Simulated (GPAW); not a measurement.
Crystal: Sb.

```
Sb
1.0
     2.15420    1.24373    3.75800
    -2.15420    1.24373    3.75800
     0.00000   -2.48746    3.75800
Sb
2
Direct
  0.76651 0.76651 0.76651
  0.23349 0.23349 0.23349
```

```yaml
Program: GPAW 26.7.0
Task: relaxation of cell and atoms
Functional: LDA
Potentials_or_basis: the program's PAW data sets (release 1.2.1) made for this functional
Cutoff: 600 eV
Basis: pw
k_mesh: 5 × 5 × 5
Occupations: fermi-dirac, width 0.05 eV
Spin: no spin polarisation
```

At the start: pressure -1.6 GPa; volume 30.21 Å³/atom.

Problem. How do energy, volume and symmetry change on relaxing?

Solution. Over 5 steps the energy falls by 6.3 meV/atom and the volume is 29.20 Å³/atom (-3.3 %); space group R-3m (No. 166, to 0.05 Å).

The path:
| step | energy change (eV) | largest force (eV/Å) | pressure (GPa) | volume (Å³) |
| --- | --- | --- | --- | --- |
| 1 | 0.0000 | 0.1307 | -1.61 | 60.41 |
| 2 | -0.0041 | 0.0805 | -1.21 | 60.02 |
| 3 | -0.0095 | 0.0698 | 0.05 | 58.85 |
| 4 | -0.0099 | 0.0663 | 0.06 | 58.81 |
| 5 | -0.0127 | 0.0003 | 0.04 | 58.40 |

Final structure:
```
CELL_PARAMETERS angstrom
2.15000 1.24130 3.64702
-2.15000 1.24130 3.64702
0.00000 -2.48260 3.64702
ATOMIC_POSITIONS crystal
Sb 0.76594 0.76594 0.76594
Sb 0.23406 0.23406 0.23406
```

Caveat: the real-space grid changes only in steps as the cell moves.

Cost: the LDA cell relaxation behind this (2 atoms in its input) took 77 s on one thread of Arm Neoverse V2. The host was shared with other jobs, which can slow a run.
